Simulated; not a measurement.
# Cr2B (I4/mcm): a series of runs, part 2 of 2

Earlier steps stand in the parts before.

## 4. Single point, PBEsol, collinear spin, ferromagnetic start

input.yaml reads:

```yaml
crystal:
  lattice:
    - [-2.5925, 2.5925, 2.158]
    - [2.5925, -2.5925, 2.158]
    - [2.5925, 2.5925, -2.158]
  atoms:
    - { symbol: Cr, position: [0.833, 0.667, 0.5], spin: 4.5 }
    - { symbol: Cr, position: [0.333, 0.833, 0.166], spin: 4.5 }
    - { symbol: Cr, position: [0.167, 0.333, 0.5], spin: 4.5 }
    - { symbol: Cr, position: [0.667, 0.167, 0.834], spin: 4.5 }
    - { symbol: B, position: [0.75, 0.75, 0.0] }
    - { symbol: B, position: [0.25, 0.25, 0.0] }
hamiltonian:
  xc: pbesol
  pseudopotentials: { kind: paw }
magnetization:
  spin_polarized: true
kpoints:
  mp_grid: { grid: [8, 8, 8] }
scf:
  occupations: { method: fermi_dirac, width: 0.05 }
output:
  forces: true
  stress: true
  eigenvalues: true
  write_density: true
  write_potential: true
  elf: true
  volumetric_format: npy
```

Potentials or basis: built-in PAW.

Started as:

```console
$ dft run input.yaml --threads 2 --pin off --max-ram 5632MiB --backend cpu --events-out ev --progress --plain --runs-dir out
```

What it wrote:

```text
Warning: RAYON_NUM_THREADS=2 ignored (pool sized by the plan → 2); use --threads N
Engine: dft, aarch64-unknown-linux-gnu
Pseudopotentials: kind: paw
Pseudopotential: Cr, paw, valence charge 14, recommended cutoff 420 eV (normal), Cr.paw
Pseudopotential: B, paw, valence charge 3, recommended cutoff 420 eV (normal), B.paw
Functional definition: PBEsol
  exchange = pbesol_x
  correlation = pbesol_c
Crystal: 6 atoms, lattice volume = 58.016 Å³
Basis set: ecut = 420 eV, 1135 PW (Γ), exchange–correlation on 60×60×60 points (8 copies of the dense FFT grid, shifted against one another)
Bands: 48, of which v1, the nominal top of the filled ones, is band 31 counted from 1 (30 counted from 0)
Symmetry: 16 space group operations
Space group: I4/mcm (ITA 140), of the structure as read, at distance tolerance 3.9e-5 Å
Magnetic group: BNS 140.541 (UNI 1201), of the structure as read, at distance tolerance 3.9e-5 Å
k-points: 59 of 512
Non-local potential: Cr, projectors of the file, l = 0: 3, l = 1: 2, l = 2: 3, l = 3: 1
Non-local potential: B, projectors of the file, l = 0: 2, l = 1: 2, l = 2: 1
PAW form: soft (Blöchl's): semilocal exchange-correlation on the pseudo side does not see the compensation charge
PAW frozen core: Cr, regenerated for the run's functional, and the local potential with it (the file was generated under x = pbe(κ = 0.804, μ = 0.2195149727645171), c = pbe(β = 0.06672455060314922))
PAW frozen core: B, regenerated for the run's functional, and the local potential with it (the file was generated under x = pbe(κ = 0.804, μ = 0.2195149727645171), c = pbe(β = 0.06672455060314922))
PAW one-centre angular grid: Cr, 590 points (default); XC on 64 Gauss nodes
PAW one-centre angular grid: B, 110 points (default); XC on 64 Gauss nodes
Initial density: superposition of atomic densities (chi_scale 0.1, normalization cell)
Starting moments: Σ|m| = 18 μB on 4 of 6 sites
[... 24 lines left out ...]
Free energy (F): -13704.499307 eV
Harris-Foulkes:  -13704.499307 eV  (|F-HF|=3.27e-11)
Internal energy: -13704.452071 eV  (E = F + TS)
E sigma→0 (E₀):  -13704.475689 eV
Entropy (-TS):   -0.047236 eV (-7.873 meV/atom)
Fermi energy:    17.800822 eV
--- Per-component energies (eV) ---
  E_band       = -595.898383
  E_kinetic    = 1468.064351
  E_local      = -5143.851874  (includes V_loc(G=0)·N_el)
  E_nonlocal   = 338.487046
  E_hartree    = 2243.639949
  E_xc         = -622.099480
  E_vxc        = -791.432496  (∫ρ·V_xc dr)
  E_paw        = -4815.647716  (= ΣΔE_a)
  E_vpaw       = -954.446672  (= ΣTr[D̂ρ^β])
  E_aug_tail   = 0.001597  (compensation charges beyond the density's cutoff)
  E_ewald      = -7173.715364
  E_core_change = 0.669420  (= ΣΔE_core)
  E_smearing   = -0.047236  (= −TS)
  E_closure    = 0.000000  (closes the sum)
  Σ components = -13704.499307   (vs F -13704.499307, Δ=0.00e0)
--- Forces (eV/Å), atoms counted from 1 ---
  atom   1  Cr    -0.02765228     0.02765228    -0.00000000
  atom   2  Cr     0.02765228     0.02765228     0.00000000
  atom   3  Cr     0.02765228    -0.02765228     0.00000000
  atom   4  Cr    -0.02765228    -0.02765228    -0.00000000
  atom   5  B      0.00000000     0.00000000     0.00000000
  atom   6  B     -0.00000000    -0.00000000    -0.00000000
  max |Σ_I F_I| component: 2.08e-17 eV/Å
--- Stress (GPa, compression-positive) ---
      -15.984680       0.000000      -0.000000
        0.000000     -15.984680       0.000000
       -0.000000       0.000000     -15.953625
  P = ⅓ Tr σ = -15.9743 GPa (-159.743 kbar)
--- Band table (eV; the first three rows and the last of 118) ---
  k-point 0 ↑: bands = ["-53.7121", "-53.6088", "-53.5268", "-53.5268", "-25.2733", "-25.2733", "-25.2613", "-25.2611", "-25.2611", "-25.1799", "-25.1398", "-25.0407", "-24.9621", "-24.7634", "-24.7365", "-24.7365", "6.4623", "11.6428", "13.4842", "13.7552", "14.1337", "14.1337", "14.9467", "15.1936", "15.1936", "15.3281", "15.3281", "15.8991", "17.1079", "17.3145", "17.7398", "18.0481", "18.0481", "18.4445", "19.0402", "19.0402", "19.6301", "20.6427", "21.3837", "21.3837", "22.3945", "22.3945", "23.5337", "23.7663", "24.8158", "27.5528", "28.2303", "28.2303"]
  k-point 1 ↑: bands = ["-53.7067", "-53.6096", "-53.5314", "-53.5268", "-25.2916", "-25.2855", "-25.2734", "-25.2615", "-25.2272", "-25.1674", "-25.1250", "-25.0510", "-24.9461", "-24.7670", "-24.7566", "-24.7377", "6.6118", "11.7233", "13.1884", "13.2002", "14.4012", "14.4833", "15.0127", "15.1595", "15.1840", "15.2088", "15.3706", "15.8348", "17.1710", "17.3245", "17.7280", "17.8166", "17.9472", "18.6487", "19.0455", "19.1816", "19.6498", "20.5122", "20.8774", "21.4529", "22.1963", "22.2960", "23.8578", "23.9091", "25.4374", "27.3053", "28.4001", "28.4701"]
  k-point 2 ↑: bands = ["-53.6924", "-53.6115", "-53.5440", "-53.5269", "-25.3115", "-25.2956", "-25.2735", "-25.2544", "-25.2099", "-25.1459", "-25.0936", "-25.0749", "-24.9083", "-24.8052", "-24.7782", "-24.7412", "7.0234", "11.9450", "12.3792", "12.7889", "14.4242", "14.6975", "14.8796", "15.1344", "15.1888", "15.4145", "15.4822", "15.7228", "17.3221", "17.5032", "17.5389", "17.6857", "17.7038", "18.8845", "19.0114", "19.4104", "19.6922", "20.1243", "20.3681", "21.4402", "21.7643", "22.1571", "24.0825", "24.5980", "26.2205", "27.5965", "28.5923", "28.8583"]
  k-point 58 ↓: bands = ["-53.6132", "-53.6132", "-53.5791", "-53.5701", "-25.4620", "-25.3639", "-25.2605", "-25.1706", "-25.1706", "-25.1583", "-25.0163", "-24.9509", "-24.8462", "-24.8462", "-24.8246", "-24.8246", "8.8887", "11.2345", "12.0911", "12.0911", "13.6835", "14.2512", "14.2512", "15.2448", "15.4407", "16.1844", "16.5706", "16.6294", "16.6294", "16.7493", "17.2602", "17.7471", "18.0833", "18.0833", "18.7963", "19.3784", "19.3784", "19.6823", "19.8902", "19.8902", "19.9329", "21.5995", "25.3509", "25.3509", "26.6795", "29.3152", "29.6175", "29.8079"]
```

rho_z.tsv:

```text
# z_ang	rho[e/angstrom^3]	rho_spin[e/angstrom^3]
# format = dft-planar-average/11
# lattice	-2.592500000	2.592500000	2.158000000
# lattice	2.592500000	-2.592500000	2.158000000
# lattice	2.592500000	2.592500000	-2.158000000
# sites	6
# site	24	0.865895000	1.726605000	2.158000000
# site	24	1.726605000	-0.865895000	2.158000000
# site	24	1.726605000	0.865895000	0.000000000
# site	24	0.865895000	3.458395000	0.000000000
# site	5	0.000000000	0.000000000	3.237000000
# site	5	0.000000000	0.000000000	1.079000000
0.000000	6.767118e-1	3.714805e-8
0.141810	7.302759e-1	3.599049e-8
0.283620	8.727288e-1	2.922916e-8
0.425430	1.050654e0	1.326289e-8
0.567240	1.191200e0	-9.417574e-9
0.709050	1.229989e0	-3.042146e-8
[... 22 lines left out ...]
3.970681	8.727288e-1	2.922916e-8
4.112491	7.302759e-1	3.599049e-8
```

v_z.tsv:

```text
# z_ang	v_es[eV]	v_tot_up[eV]	v_tot_dn[eV]
# format = dft-planar-average/11
# xc	pbesol
# density_cutoff_ev	1680
# datasets	Cr=:simpson_from_first_knot:soft:shift=-673940	B=:simpson_from_first_knot:soft:shift=-132863
# lattice	-2.592500000	2.592500000	2.158000000
# lattice	2.592500000	-2.592500000	2.158000000
# lattice	2.592500000	2.592500000	-2.158000000
# sites	6
# site	24	0.865895000	1.726605000	2.158000000
# site	24	1.726605000	-0.865895000	2.158000000
# site	24	1.726605000	0.865895000	0.000000000
# site	24	0.865895000	3.458395000	0.000000000
# site	5	0.000000000	0.000000000	3.237000000
# site	5	0.000000000	0.000000000	1.079000000
0.000000	2.658504e0	-1.090301e1	-1.090301e1
0.141810	3.114133e0	-1.044168e1	-1.044168e1
0.283620	4.370957e0	-9.174676e0	-9.174675e0
0.425430	6.108490e0	-7.439602e0	-7.439601e0
0.567240	7.938350e0	-5.580740e0	-5.580739e0
0.709050	9.488786e0	-3.901989e0	-3.901988e0
[... 22 lines left out ...]
3.970681	4.370957e0	-9.174676e0	-9.174675e0
4.112491	3.114133e0	-1.044168e1	-1.044168e1
```

Wall time 16 s (2 threads of Arm Neoverse V2, shared host); peak memory 0.58 GiB.

Results:

* Free energy: -13704.4993 eV
* Pressure: -16.0 GPa
* Largest force: 0.039 eV/Å
* Band gap on the k mesh: none (metal or under the smearing width)
* Net moment: 0.00 μB per cell
* Absolute moment: 0.00 μB per cell

Forces on the atoms (eV/Å):
```
Cr  -0.028  0.028  0.000
Cr   0.028  0.028  0.000
Cr   0.028 -0.028  0.000
Cr  -0.028 -0.028  0.000
B    0.000  0.000  0.000
B    0.000  0.000  0.000
```

Levels at points of the mesh, in eV from the Fermi level:
Spin up:
| k point | band 29 | band 30 | band 31 | band 32 | band 33 | band 34 |
| --- | --- | --- | --- | --- | --- | --- |
| (0.00, 0.00, 0.00) | -0.69 | -0.49 | -0.06 | 0.25 | 0.25 | 0.64 |
| (0.00, 0.00, -0.50) | -0.56 | -0.47 | -0.27 | 0.20 | 0.21 | 0.51 |
| (0.00, -0.50, 0.00) | -1.16 | -1.16 | 0.20 | 0.20 | 1.10 | 1.10 |
| (-0.50, -0.50, -0.50) | -1.17 | -1.05 | -0.54 | -0.05 | 0.28 | 0.28 |
Spin down:
```tsv
k point	band 27	band 28	band 29	band 30	band 31	band 32	band 33	band 34	band 35	band 36
(0.00, 0.00, 0.00)	-2.47	-1.90	-0.69	-0.49	-0.06	0.25	0.25	0.64	1.24	1.24
(0.00, 0.00, -0.50)	-2.12	-1.56	-0.56	-0.47	-0.27	0.20	0.21	0.51	1.28	1.71
(0.00, -0.50, 0.00)	-1.90	-1.90	-1.16	-1.16	0.20	0.20	1.10	1.10	1.32	1.32
(-0.50, -0.50, -0.50)	-1.23	-1.17	-1.17	-1.05	-0.54	-0.05	0.28	0.28	1.00	1.58
```

Caveat: the starting moments collapsed, and a magnetic state may lie lower; the PAW data sets come from PBE, with cores solved anew for the run's functional, which leaves a small shift of forces and pressure; the starting moments weren't kept.

## 5. Single point, PBEsol, non-collinear spin, random start

input.yaml reads:

```yaml
crystal:
  lattice:
    - [-2.5925, 2.5925, 2.158]
    - [2.5925, -2.5925, 2.158]
    - [2.5925, 2.5925, -2.158]
  atoms:
    - { symbol: Cr, position: [0.833, 0.667, 0.5], spin: 0.57, spin_axis: [0.439, 0.319, 0.175] }
    - { symbol: Cr, position: [0.333, 0.833, 0.166], spin: 1.569, spin_axis: [0.584, 0.612, -1.322] }
    - { symbol: Cr, position: [0.167, 0.333, 0.5], spin: 2.83, spin_axis: [0.838, 1.054, 2.489] }
    - { symbol: Cr, position: [0.667, 0.167, 0.834], spin: 1.86, spin_axis: [1.413, -0.738, 0.958] }
    - { symbol: B, position: [0.75, 0.75, 0.0] }
    - { symbol: B, position: [0.25, 0.25, 0.0] }
hamiltonian:
  xc: pbesol
  pseudopotentials: { kind: paw }
magnetization:
  noncollinear: true
  spin_orbit: false
kpoints:
  mp_grid: { grid: [6, 6, 6] }
scf:
  occupations: { method: fermi_dirac, width: 0.05 }
output:
  forces: true
  stress: true
  eigenvalues: true
```

Potentials or basis: built-in PAW.

Started as:

```console
$ dft run input.yaml --threads 2 --pin off --max-ram 5632MiB --backend cpu --events-out ev --progress --plain --runs-dir out
```

What it wrote:

```text
Warning: RAYON_NUM_THREADS=2 ignored (pool sized by the plan → 2); use --threads N
[... 1 set-up line as earlier in the session ...]
[... 113 lines left out ...]
  k-point 2: bands = ["-53.6807", "-53.6807", "-53.6128", "-53.6128", "-53.5549", "-53.5549", "-53.5271", "-53.5271", "-25.3281", "-25.3281", "-25.2802", "-25.2802", "-25.2739", "-25.2739", "-25.2397", "-25.2397", "-25.2092", "-25.2091", "-25.1437", "-25.1437", "-25.0829", "-25.0829", "-25.0825", "-25.0824", "-24.8798", "-24.8798", "-24.8394", "-24.8394", "-24.7906", "-24.7906", "-24.7458", "-24.7458", "7.3802", "7.3802", "11.8014", "11.8014", "12.1371", "12.1371", "12.5889", "12.5889", "14.3885", "14.3885", "14.6041", "14.6041", "14.8061", "14.8061", "15.0812", "15.0812", "15.2251", "15.2251", "15.3307", "15.3307", "15.5721", "15.5721", "15.9653", "15.9653", "17.4179", "17.4179", "17.4263", "17.4263", "17.4778", "17.4778", "17.7265", "17.7265", "17.7378", "17.7378", "18.8297", "18.8297", "18.9924", "18.9924", "19.4904", "19.4904", "19.7151", "19.7151", "19.8659", "19.8659"]
  k-point 125: bands = ["-53.6936", "-53.6936", "-53.6115", "-53.6115", "-53.5385", "-53.5385", "-53.5317", "-53.5317", "-25.3331", "-25.3331", "-25.3104", "-25.3104", "-25.2818", "-25.2817", "-25.2480", "-25.2480", "-25.1535", "-25.1535", "-25.1466", "-25.1466", "-25.1310", "-25.1310", "-25.0497", "-25.0497", "-24.9157", "-24.9157", "-24.7882", "-24.7882", "-24.7759", "-24.7759", "-24.7597", "-24.7597", "6.9766", "6.9766", "11.9307", "11.9307", "12.6533", "12.6533", "12.8196", "12.8196", "13.9215", "13.9215", "14.9468", "14.9468", "15.0062", "15.0062", "15.1672", "15.1672", "15.1824", "15.1824", "15.3858", "15.3858", "15.4974", "15.4974", "15.7335", "15.7335", "17.2761", "17.2761", "17.3870", "17.3870", "17.4223", "17.4223", "17.7501", "17.7501", "17.9090", "17.9090", "18.7488", "18.7488", "19.1298", "19.1298", "19.3248", "19.3248", "19.6634", "19.6634", "19.8967", "19.8967"]
```

Run time: 3.9 min. Hardware: 2 threads of Arm Neoverse V2, shared host; peak memory 1.1 GiB.

What came out:

| Item | Value |
| --- | --- |
| Free energy | -13704.5063 eV |
| Pressure | -16.0 GPa |
| Largest force | 0.040 eV/Å |
| Band gap on the k mesh | none (metal or under the smearing width) |
| Net moment | 0.00 μB per cell |
| Absolute moment | 0.00 μB per cell |

Forces in eV/Å, atoms in the order of the input:
```
Cr  -0.028  0.028  0.000
Cr   0.028  0.028  0.000
Cr   0.028 -0.028  0.000
Cr  -0.028 -0.028  0.000
B    0.000  0.000  0.000
B    0.000  0.000  0.000
```

Moments on the atoms (μB; x, y, z):
```
Cr  0.00 0.00 0.00
Cr  0.00 0.00 0.00
Cr  0.00 0.00 0.00
Cr  0.00 0.00 0.00
B   0.00 0.00 0.00
B   0.00 0.00 0.00
```

Caveat: the starting moments collapsed, and a magnetic state may lie lower; the PAW data sets come from PBE, with cores solved anew for the run's functional, which leaves a small shift of forces and pressure; the starting moments weren't kept.
